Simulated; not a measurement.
# SrN2 (I4/mmm): notebook

One crystal, SrN2, is run at these levels: HSE06 form with a typed share of exact exchange; tasks: single point.

Program: an electronic-structure code. These are calculated values, not measurements. Logs are shortened: lines on timing, memory, paths and dates and some standing lists are left out, and cuts for length are marked.

## Step 1: The crystal as given

It takes space group I4/mmm (No. 139, tetragonal). The conventional cell has a = 3.811 Å, b = 3.811 Å, c = 6.290 Å, α = 90.00°, β = 90.00°, γ = 90.00°. Sr (site symmetry 4/mmm) is surrounded by 10 N at 2.52 to 2.77 Å. N (site symmetry 4mm) is surrounded by 1 N at 1.25 Å.

The cell comes from a database or a generator and needn't be the stable form of this composition.

## Step 2: Single point, HSE06 form with a typed share of exact exchange

The input, input:

```
crystal:
  lattice:
    - [-1.9055202593, 1.9055202593, 3.1450337593]
    - [1.9055202593, -1.9055202593, 3.1450337593]
    - [1.9055202593, 1.9055202593, -3.1450337593]
  atoms:
    - { symbol: Sr, position: [0.0, 0.0, 0.0] }
    - { symbol: "N", position: [0.40070786, 0.40070786, 0.0] }
    - { symbol: "N", position: [0.59929214, 0.59929214, 0.0] }
hamiltonian:
  xc: { exchange: pbe, correlation: pbe, exx: { coeff: 0.2, omega: 0.2 } }
  pseudopotentials: { kind: paw }
kpoints:
  mp_grid: { grid: [5, 5, 5] }
scf:
  occupations: { method: fermi_dirac, width: 0.05 }
output:
  forces: true
  stress: true
  eigenvalues: true
```

Potentials or basis: built-in PAW.

Standard output:

```text
Warning: output.stress: scf.convergence.dr2_threshold = 1e-7 eV (the SCF's general default) is looser than the 3e-10 eV advised for a printed stress (1e-10 eV for each atom of the cell: 3). What an SCF threshold leaves in a stress goes as its square root, and in the free energy as the threshold itself, and one threshold admits the most on a small cell: of the crystals measured, under no hybrid functional and no lock of the moments, on runs that ended without the residual-converged pass, on stresses that held no estimate of that error, the worst erred by over 100 MPa in a component at 1e-7 eV an atom and by under 5 at 1e-10. Set scf.convergence.dr2_threshold to 3e-10 eV or tighter. The threshold is an SCF's pass mark: one that does not reach it within its budget of iterations ends unconverged, or closes short of it on a stop that the run arms, and scf.convergence.dr2_threshold's page says what that costs each kind of run
Warning: output.stress: scf.exx.energy_threshold = 1e-6 eV is looser than the 3e-8 eV advised for a stress under a hybrid functional (1e-8 eV for each atom of the cell: 3). Every SCF of the exchange loop can meet its threshold on dr2 while the loop round them stops early: no threshold on dr2 bounds what that leaves in the stress. Set scf.exx.energy_threshold to 3e-8 eV or tighter. The threshold is the loop's pass mark: a loop that does not reach it within its budget of cycles ends unconverged, and scf.exx.energy_threshold's page has the law
GPUs: using 1 of 1 available (devices: 1).
Engine: dft, x86_64-unknown-linux-gnu
Pseudopotentials: kind: paw
Pseudopotential: Sr, paw, valence charge 10, recommended cutoff 420 eV (normal), Sr.paw
Pseudopotential: N, paw, valence charge 5, recommended cutoff 420 eV (normal), N.paw
Functional definition: unnamed
  parameter a_1 = 0.2
  parameter omega_1 = 0.2/angstrom
  exchange = pbe_x + (-a_1)*pbe_x_sr(omega_1) + a_1*exact_x_sr(omega_1)
  correlation = pbe_c
device memory: the entry about to start is reckoned to put 0.5 GiB on a device that reports 52.1 GiB free (of which the cap on the GPU budget leaves the run 18.0 GiB)
GPU FFT provider: cuFFT
GPU libraries: cuBLAS 13.8.2, cuFFT 12.4.0, cuSOLVER 12.3.4
Crystal: 3 atoms, lattice volume = 45.679 Å³
Basis set: ecut = 420 eV, 895 PW (Γ), exchange–correlation on 60×60×60 points (8 copies of the dense FFT grid, shifted against one another)
Bands: 14, of which v1, the nominal top of the filled ones, is band 10 counted from 1 (9 counted from 0)
Symmetry: 16 space group operations
Space group: I4/mmm (ITA 139), of the structure as read, at distance tolerance 3.6e-5 Å
k-points: 18 of 125
Non-local potential: Sr, projectors of the file, l = 0: 3, l = 1: 2, l = 2: 2
Non-local potential: N, projectors of the file, l = 0: 2, l = 1: 2, l = 2: 1
PAW form: soft (Blöchl's): semilocal exchange-correlation on the pseudo side does not see the compensation charge
PAW frozen core: Sr, regenerated for the run's functional, and the local potential with it (the file was generated under x = pbe(κ = 0.804, μ = 0.2195149727645171), c = pbe(β = 0.06672455060314922))
PAW frozen core: N, regenerated for the run's functional, and the local potential with it (the file was generated under x = pbe(κ = 0.804, μ = 0.2195149727645171), c = pbe(β = 0.06672455060314922))
PAW one-centre angular grid: Sr, 110 points (default); XC on 64 Gauss nodes
PAW one-centre angular grid: N, 110 points (default); XC on 64 Gauss nodes
Initial density: superposition of atomic densities (neutral atoms: chi_scale 0, normalization atom), corrected by the library's trained network
Initial wavefunctions: pseudopotential atomic-orbital guess
GPU buffer pool allocated for 27000 grid points (all kernels)
GPU transforms: local potential and band sums: pruned to the plane-wave sphere, on 27×27×27
Functional: x = pbe(κ = 0.804, μ = 0.2195149727645171), c = pbe(β = 0.06672455060314922), warm-up for x = pbe(κ = 0.804, μ = 0.2195149727645171) + 0.2 (exact − pbe) at short range (hse, ω = 0.2 Å⁻¹), c = pbe(β = 0.06672455060314922)
SCF iter   1: F=—  HF=-4313.658218 eV  |F-HF|=—  |Δ(HF+E_count)|=         —  Δρ=1.80e-3  dr2=5.38e-4  ethr=1.77e-3  ⟨swp⟩=11.8  Hψ=1371  notcnv=0
preconditioner: auto → Kerker (q_TF=auto, 2.377 Å⁻¹)  [metal: Δε(μ)=0.110 eV  Ē_g=15.346 eV  σ=0.050 eV  W_gap=0.43  n_scr=14 (ndim 8)  ℏωp=23.3 eV  f_vac=0.000  D(μ)=1.93/eV (n_scr^D=14)]
SCF iter   2: F=—  HF=-4313.660803 eV  |F-HF|=—  |Δ(HF+E_count)|=   2.59e-3  Δρ=9.38e-4  dr2=1.42e-4  ethr=2.69e-6  ⟨swp⟩=5.3  Hψ=857  notcnv=0  defer=3
iter 3 solved again at ethr=5.42e-8 eV; its pass at ethr=7.08e-7 eV (dr2=1.08e-5 eV) is discarded
SCF iter   3: F=—  HF=-4313.661486 eV  |F-HF|=—  |Δ(HF+E_count)|=   6.83e-4  Δρ=1.81e-4  dr2=1.10e-5  ethr=5.42e-8  ⟨swp⟩=2.7  Hψ=1003  notcnv=0  defer=1
SCF iter   4: F=—  HF=-4313.661504 eV  |F-HF|=—  |Δ(HF+E_count)|=   1.75e-5  Δρ=6.21e-5  dr2=1.66e-6  ethr=5.42e-8  ⟨swp⟩=3.1  Hψ=521  notcnv=0  defer=1
SCF iter   5: F=—  HF=-4313.661505 eV  |F-HF|=—  |Δ(HF+E_count)|=   1.50e-6  Δρ=1.41e-5  dr2=1.09e-7  ethr=8.28e-9  ⟨swp⟩=3.1  Hψ=516  notcnv=0  defer=1
SCF iter   6: F=—  HF=-4313.661505 eV  |F-HF|=—  |Δ(HF+E_count)|=   1.03e-7  Δρ=4.25e-6  dr2=8.12e-9  ethr=5.44e-10  ⟨swp⟩=3.0  Hψ=543  notcnv=0
SCF iter   7: F=-4313.661505 eV  HF=-4313.661505 eV  |F-HF|=1.88e-10  |Δ(HF+E_count)|=   1.12e-8  Δρ=1.19e-6  dr2=5.06e-10  ethr=4.06e-11  ⟨swp⟩=3.2  Hψ=526  notcnv=0
SCF 1 converged in 7 iterations: F = -4313.661505 eV  dr2 = 5.06e-10
device memory: the entry about to start is reckoned to put 1.1 GiB on a device that reports 52.1 GiB free (of which the cap on the GPU budget leaves the run 18.0 GiB)
GPU FFT provider: cuFFT
GPU libraries: cuBLAS 13.8.2, cuFFT 12.4.0, cuSOLVER 12.3.4
Initial density: handed on by an earlier stage of this run
Initial wavefunctions: those handed on with the density
GPU buffer pool allocated for 27000 grid points (all kernels)
GPU transforms: local potential and band sums: pruned to the plane-wave sphere, on 27×27×27
Functional: x = pbe(κ = 0.804, μ = 0.2195149727645171) + 0.2 (exact − pbe) at short range (hse, ω = 0.2 Å⁻¹), c = pbe(β = 0.06672455060314922)
Exchange kernel: α = 0.2000, screened, ω = 0.2000 Å⁻¹, Wigner–Seitz truncation, v(0) = 1126.2591 eV·Å³, q-mesh 5×5×5, nearest image of the exchange supercell L = 19.06 Å, pair-density grid 18×18×18, without the augmentation charges, whose exchange is taken in its separable form by FFT convolution over the k-point mesh (sized by the pseudopotential files, 25×25×20 at the most), smooth part of the exact exchange by density-matrix convolution in up to 1.30 GiB of GPU memory as planned if the GPU has room (build and FFT work areas not counted)
Frozen-core exchange: fock
iter 1 solved again at ethr=4.95e-5 eV; its pass at ethr=1.00e-1 eV (dr2=9.90e-3 eV) is discarded
SCF iter   1: F=—  HF=-4315.032122 eV  |F-HF|=—  |Δ(HF+E_count)|=         —  Δρ=7.13e-3  dr2=1.28e-2  ethr=4.95e-5  ⟨swp⟩=5.1  Hψ=1313  notcnv=0
preconditioner: auto → Kerker (q_TF=auto, 2.377 Å⁻¹)  [metal: Δε(μ)=0.052 eV  Ē_g=15.545 eV  σ=0.050 eV  W_gap=0.26  n_scr=14 (ndim 8)  ℏωp=22.0 eV  f_vac=0.000  D(μ)=1.47/eV (n_scr^D=14)]
SCF iter   2: F=—  HF=-4315.027957 eV  |F-HF|=—  |Δ(HF+E_count)|=   4.16e-3  Δρ=2.65e-3  dr2=1.45e-3  ethr=4.95e-5  ⟨swp⟩=3.0  Hψ=557  notcnv=0
SCF iter   3: F=—  HF=-4315.029955 eV  |F-HF|=—  |Δ(HF+E_count)|=   2.00e-3  Δρ=9.63e-4  dr2=2.30e-4  ethr=6.63e-6  ⟨swp⟩=3.4  Hψ=529  notcnv=0
SCF iter   4: F=—  HF=-4315.029898 eV  |F-HF|=—  |Δ(HF+E_count)|=   5.65e-5  Δρ=3.51e-4  dr2=6.53e-5  ethr=1.13e-6  ⟨swp⟩=2.8  Hψ=466  notcnv=0
SCF iter   5: F=—  HF=-4315.029884 eV  |F-HF|=—  |Δ(HF+E_count)|=   1.47e-5  Δρ=7.28e-5  dr2=7.49e-6  ethr=3.07e-7  ⟨swp⟩=2.2  Hψ=444  notcnv=0
SCF iter   6: F=—  HF=-4315.029931 eV  |F-HF|=—  |Δ(HF+E_count)|=   4.74e-5  Δρ=9.72e-5  dr2=3.80e-6  ethr=1.70e-8  ⟨swp⟩=4.8  Hψ=904  notcnv=0
SCF iter   7: F=-4315.029930 eV  HF=-4315.029930 eV  |F-HF|=2.50e-8  |Δ(HF+E_count)|=   9.89e-7  Δρ=1.09e-5  dr2=1.26e-7  ethr=1.70e-8  ⟨swp⟩=3.4  Hψ=547  notcnv=0
SCF 2 stopped early in 7 iterations: F = -4315.029930 eV  dr2 = 1.26e-7
  Residual-converged pass: ⟨swp⟩=4.2  Hψ=713  notcnv=0  max |occ|·‖R‖ = 6.4e-6 eV (tolerance 6.7e-6 eV)  dr2=1.29e-7  dr2_onsite=2.73e-9  max |Δocc| = 7.0e-9
hybrid outer 1: dexx = +2.839e-3 eV, tail = 5.38e-6 eV
GPU FFT provider: cuFFT
GPU libraries: cuBLAS 13.8.2, cuFFT 12.4.0, cuSOLVER 12.3.4
GPU buffer pool allocated for 27000 grid points (all kernels)
GPU transforms: local potential and band sums: pruned to the plane-wave sphere, on 27×27×27
Exchange kernel: α = 0.2000, screened, ω = 0.2000 Å⁻¹, Wigner–Seitz truncation, v(0) = 1126.2591 eV·Å³, q-mesh 5×5×5, nearest image of the exchange supercell L = 19.06 Å, pair-density grid 18×18×18, without the augmentation charges, whose exchange is taken in its separable form by FFT convolution over the k-point mesh (sized by the pseudopotential files, 25×25×20 at the most), smooth part of the exact exchange by density-matrix convolution in up to 1.30 GiB of GPU memory as planned if the GPU has room (build and FFT work areas not counted)
Frozen-core exchange: fock
SCF iter   1: F=—  HF=-4315.029983 eV  |F-HF|=—  |Δ(HF+E_count)|=         —  Δρ=3.07e-5  dr2=2.15e-7  ethr=1.35e-7  ⟨swp⟩=5.2  Hψ=706  notcnv=0
preconditioner: auto → Kerker (q_TF=auto, 2.377 Å⁻¹)  [metal: Δε(μ)=0.064 eV  Ē_g=15.572 eV  σ=0.050 eV  W_gap=0.31  n_scr=14 (ndim 8)  ℏωp=22.0 eV  f_vac=0.000  D(μ)=1.43/eV (n_scr^D=14)]
SCF iter   2: F=—  HF=-4315.029983 eV  |F-HF|=—  |Δ(HF+E_count)|=   6.26e-9  Δρ=1.10e-5  dr2=2.25e-8  ethr=8.27e-10  ⟨swp⟩=3.0  Hψ=610  notcnv=0
SCF iter   3: F=—  HF=-4315.029983 eV  |F-HF|=—  |Δ(HF+E_count)|=   7.59e-8  Δρ=2.73e-6  dr2=2.59e-9  ethr=6.23e-11  ⟨swp⟩=5.0  Hψ=693  notcnv=0  defer=6
SCF iter   4: F=—  HF=-4315.029983 eV  |F-HF|=—  |Δ(HF+E_count)|=  5.72e-10  Δρ=9.78e-7  dr2=8.81e-10  ethr=9.30e-12  ⟨swp⟩=3.1  Hψ=487  notcnv=0  defer=1
SCF iter   5: F=-4315.029983 eV  HF=-4315.029983 eV  |F-HF|=9.09e-12  |Δ(HF+E_count)|=   3.07e-9  Δρ=3.61e-7  dr2=8.73e-11  ethr=1.83e-12  ⟨swp⟩=4.6  Hψ=614  notcnv=0  defer=4
SCF 3 converged in 5 iterations: F = -4315.029983 eV  dr2 = 8.73e-11
  Residual-converged pass: ⟨swp⟩=3.6  Hψ=626  notcnv=0  max |occ|·‖R‖ = 2.7e-7 eV (tolerance 2.7e-7 eV)  dr2=8.65e-11  dr2_onsite=1.69e-12  max |Δocc| = 6.1e-13
hybrid outer 2: dexx = +1.175e-7 eV, tail = 1.66e-9 eV, Δε = 9.67e-4 eV (about 1.70e-5 eV left of the loop's levels), ΔF = 5.99e-4 eV/Å (tail 1.44e-4)
hybrid SCF converged: 2 outer / 12 inner (+7 warm-up), last move |dexx| = 1.17e-7 eV, tail = 1.66e-9 eV
Stability not checked: this state was not tested for a lower state beside it, because the functional holds exact exchange (a hybrid, or Hartree-Fock), whose exchange loop this test does not read (fock_operator; see scf.lower_state_search)
Free energy (F): -4315.029983 eV
Frozen-core exchange: fock
Harris-Foulkes:  -4315.029983 eV  (|F-HF|=9.09e-12)
Internal energy: -4315.018036 eV  (E = F + TS)
E sigma→0 (E₀):  -4315.024009 eV
Entropy (-TS):   -0.011947 eV (-3.982 meV/atom)
Fermi energy:    9.608054 eV
--- Per-component energies (eV) ---
  E_band       = -114.841412
  E_kinetic    = 505.243452
  E_local      = -1027.215724  (includes V_loc(G=0)·N_el)
  E_nonlocal   = 292.504523
  E_hartree    = 266.138366
  E_xc         = -246.226404
  E_vxc        = -262.988950  (∫ρ·V_xc dr)
  E_exx        = -39.668962  (= α·E_x^exact, valence–valence)
  E_paw        = -2956.783941  (= ΣΔE_a)
  E_vpaw       = -75.323632  (= ΣTr[D̂ρ^β])
  E_aug_tail   = 0.000193  (compensation charges beyond the density's cutoff)
  E_ewald      = -1108.676732
  E_core_change = -0.332807  (= ΣΔE_core)
  E_smearing   = -0.011947  (= −TS)
  E_closure    = -0.000000  (closes the sum)
  Σ components = -4315.029983   (vs F -4315.029983, Δ=9.09e-13)
--- Forces (eV/Å), atoms counted from 1 ---
  atom   1  Sr    -0.00000000     0.00000000    -0.00000000
  atom   2  N      0.00000000    -0.00000000     0.93842057
  atom   3  N     -0.00000000    -0.00000000    -0.93842057
  max |Σ_I F_I| component: 5.42e-19 eV/Å
--- Stress (GPa, compression-positive) ---
        0.513911       0.000000       0.000000
        0.000000       0.513911       0.000000
       -0.000000       0.000000      -5.413568
  P = ⅓ Tr σ = -1.4619 GPa (-14.619 kbar)
--- Band table (eV; the first three rows and the last of 18) ---
  k-point 0: bands = ["-28.0208", "-14.3393", "-8.9968", "-8.9968", "-8.8685", "-1.9184", "0.9423", "2.5354", "2.5354", "8.4438", "8.4438", "12.2652", "12.4602", "14.9952"]
  k-point 1: bands = ["-27.9900", "-14.4231", "-9.1117", "-8.9529", "-8.9075", "-1.9896", "1.0182", "1.9578", "2.4655", "7.6778", "9.6389", "13.7057", "13.7682", "16.2646"]
  k-point 2: bands = ["-27.9429", "-14.3440", "-9.3987", "-9.2966", "-9.0989", "-1.9795", "1.6623", "2.0066", "2.4555", "6.7192", "10.8040", "15.1236", "16.3785", "16.7461"]
  k-point 17: bands = ["-27.9636", "-14.3585", "-9.5488", "-9.0875", "-9.0775", "-2.1283", "1.8753", "2.0751", "2.5027", "10.6453", "11.0281", "11.4570", "14.9323", "15.4093"]
```

Run time: 17 s. Hardware: 1 × NVIDIA H100 80GB HBM3 with 2 threads of AMD EPYC 7R13 (Zen 3), shared host; peak memory 1.7 GiB.

Results:

```yaml
Free_energy: -4315.0300 eV
Pressure: -1.5 GPa
Largest_force: 0.938 eV/Å
Band_gap_on_the_k_mesh: none (metal or under the smearing width)
```

Forces on the atoms (eV/Å):
```
Sr   0.000  0.000  0.000
N    0.000  0.000  0.938
N    0.000  0.000 -0.938
```

Stress tensor (GPa, compression positive):
```
 0.51  0.00  0.00
 0.00  0.51  0.00
 0.00  0.00 -5.41
```

Caveat: the k mesh is coarse (spacing up to 0.47 Å⁻¹), so the values aren't converged, least of all with exact exchange; the pressure holds a Pulay correction of +0.3 GPa for the finite cutoff; the PAW data sets come from PBE, with cores solved anew for the run's functional, which leaves a small shift of forces and pressure; the thresholds are loose for stress.

## Step 3: Single point, HSE06 form with a typed share of exact exchange

input: that of step 2 with these lines changed.

```diff
@@ -10,3 +10,3 @@
 hamiltonian:
-  xc: { exchange: pbe, correlation: pbe, exx: { coeff: 0.2, omega: 0.2 } }
+  xc: { exchange: pbe, correlation: pbe, exx: { coeff: 0.25, omega: 0.2 } }
   pseudopotentials: { kind: paw }
@@ -20 +20,5 @@
   eigenvalues: true
+  write_density: true
+  write_potential: true
+  elf: true
+  volumetric_format: npy
```

Potentials or basis: built-in PAW.

Standard output:

```text
Warning: output.stress: scf.convergence.dr2_threshold = 1e-7 eV (the SCF's general default) is looser than the 3e-10 eV advised for a printed stress (1e-10 eV for each atom of the cell: 3). What an SCF threshold leaves in a stress goes as its square root, and in the free energy as the threshold itself, and one threshold admits the most on a small cell: of the crystals measured, under no hybrid functional and no lock of the moments, on runs that ended without the residual-converged pass, on stresses that held no estimate of that error, the worst erred by over 100 MPa in a component at 1e-7 eV an atom and by under 5 at 1e-10. Set scf.convergence.dr2_threshold to 3e-10 eV or tighter. The threshold is an SCF's pass mark: one that does not reach it within its budget of iterations ends unconverged, or closes short of it on a stop that the run arms, and scf.convergence.dr2_threshold's page says what that costs each kind of run
Warning: output.stress: scf.exx.energy_threshold = 1e-6 eV is looser than the 3e-8 eV advised for a stress under a hybrid functional (1e-8 eV for each atom of the cell: 3). Every SCF of the exchange loop can meet its threshold on dr2 while the loop round them stops early: no threshold on dr2 bounds what that leaves in the stress. Set scf.exx.energy_threshold to 3e-8 eV or tighter. The threshold is the loop's pass mark: a loop that does not reach it within its budget of cycles ends unconverged, and scf.exx.energy_threshold's page has the law
GPUs: using 1 of 1 available (devices: 1).
[... 3 set-up lines as earlier in the session ...]
[... 110 lines left out ...]
        0.000000       0.284797       0.000000
        0.000000       0.000000      -6.950350
  P = ⅓ Tr σ = -2.1269 GPa (-21.269 kbar)
--- Band table (eV; the first three rows and the last of 18) ---
  k-point 0: bands = ["-28.6014", "-14.8840", "-9.3257", "-9.3257", "-9.2033", "-2.2973", "0.6444", "2.3010", "2.3010", "8.3901", "8.3901", "12.3761", "12.5543", "15.1358"]
  k-point 1: bands = ["-28.5700", "-14.9661", "-9.4420", "-9.2912", "-9.2365", "-2.3671", "0.7327", "1.7013", "2.2305", "7.5981", "9.6304", "13.8138", "13.8956", "16.4240"]
  k-point 2: bands = ["-28.5218", "-14.8871", "-9.7367", "-9.6296", "-9.4429", "-2.3522", "1.3955", "1.7338", "2.2193", "6.6098", "10.8485", "15.2581", "16.5319", "16.8734"]
  k-point 17: bands = ["-28.5425", "-14.9006", "-9.9093", "-9.4187", "-9.4105", "-2.4969", "1.6282", "1.8313", "2.2198", "10.6782", "11.0882", "11.5499", "15.0511", "15.5366"]
```

rho_z.tsv:

```text
# z_ang	rho[e/angstrom^3]
# format = dft-planar-average/11
# lattice	-1.905520259	1.905520259	3.145033759
# lattice	1.905520259	-1.905520259	3.145033759
# lattice	1.905520259	1.905520259	-3.145033759
# sites	3
# site	38	0.000000000	0.000000000	0.000000000
# site	7	0.000000000	0.000000000	2.520479495
# site	7	0.000000000	0.000000000	3.769588024
0.000000	9.534510e-1
0.138055	9.398552e-1
0.276110	8.984186e-1
0.414165	8.287281e-1
0.552220	7.340037e-1
0.690275	6.231133e-1
[... 22 lines left out ...]
3.865539	8.984186e-1
4.003594	9.398552e-1
```

It took 11 s on 1 × NVIDIA H100 80GB HBM3 with 2 threads of AMD EPYC 7R13 (Zen 3), shared host; peak memory 1.7 GiB.

What came out:

| Quantity | Value |
| --- | --- |
| Free energy | -4315.3840 eV |
| Pressure | -2.1 GPa |
| Largest force | 1.202 eV/Å |
| Band gap on the k mesh | none (metal or under the smearing width) |

Forces in eV/Å, atoms in the order of the input:
```
Sr   0.000  0.000  0.000
N    0.000  0.000  1.202
N    0.000  0.000 -1.202
```

Stress tensor (GPa, compression positive):
```
 0.28  0.00  0.00
 0.00  0.28  0.00
 0.00  0.00 -6.95
```

Levels at points of the mesh, in eV from the Fermi level:
```
           k point  band 6  band 7  band 8  band 9  band 10  band 11  band 12  band 13  band 14
(0.00, 0.00, 0.00)  -11.89   -8.95   -7.29   -7.29    -1.21    -1.21     2.78     2.96     5.54
```

Caveat: the k mesh is coarse (spacing up to 0.47 Å⁻¹), so the values aren't converged, least of all with exact exchange; the pressure holds a Pulay correction of +0.3 GPa for the finite cutoff; the PAW data sets come from PBE, with cores solved anew for the run's functional, which leaves a small shift of forces and pressure; forces of over 1 eV/Å show positions far from the minimum, so gaps and moduli don't describe the material at rest; the thresholds are loose for stress.

## Step 4: Single point, HSE06 form with a typed share of exact exchange

input: that of step 3 with these lines changed.

```diff
@@ -10,3 +10,3 @@
 hamiltonian:
-  xc: { exchange: pbe, correlation: pbe, exx: { coeff: 0.25, omega: 0.2 } }
+  xc: { exchange: pbe, correlation: pbe, exx: { coeff: 0.3, omega: 0.2 } }
   pseudopotentials: { kind: paw }
@@ -20,5 +20 @@
   eigenvalues: true
-  write_density: true
-  write_potential: true
-  elf: true
-  volumetric_format: npy
```

Run time: 9.9 s. Hardware: 1 × NVIDIA H100 80GB HBM3 with 2 threads of AMD EPYC 7R13 (Zen 3), shared host; peak memory 1.7 GiB.

It converged, with:

```yaml
Free_energy: -4315.7422 eV
Pressure: -2.8 GPa
Largest_force: 1.466 eV/Å
Band_gap_on_the_k_mesh: none (metal or under the smearing width)
```

Forces in eV/Å, atoms in the order of the input:
```
Sr   0.000  0.000  0.000
N    0.000  0.000  1.466
N    0.000  0.000 -1.466
```

Stress tensor (GPa, compression positive):
```
 0.05  0.00  0.00
 0.00  0.05  0.00
 0.00  0.00 -8.46
```

Levels at points of the mesh, in eV from the Fermi level:
```
           k point  band 8  band 9  band 10  band 11  band 12  band 13
(0.00, 0.00, 0.00)   -7.52   -7.52    -1.24    -1.24     2.90     3.07
```

Caveat: the k mesh is coarse (spacing up to 0.47 Å⁻¹), so the values aren't converged, least of all with exact exchange; the pressure holds a Pulay correction of +0.3 GPa for the finite cutoff; the PAW data sets come from PBE, with cores solved anew for the run's functional, which leaves a small shift of forces and pressure; forces of over 1 eV/Å show positions far from the minimum, so gaps and moduli don't describe the material at rest; the thresholds are loose for stress.

(Part 1 of 2 ends here.)
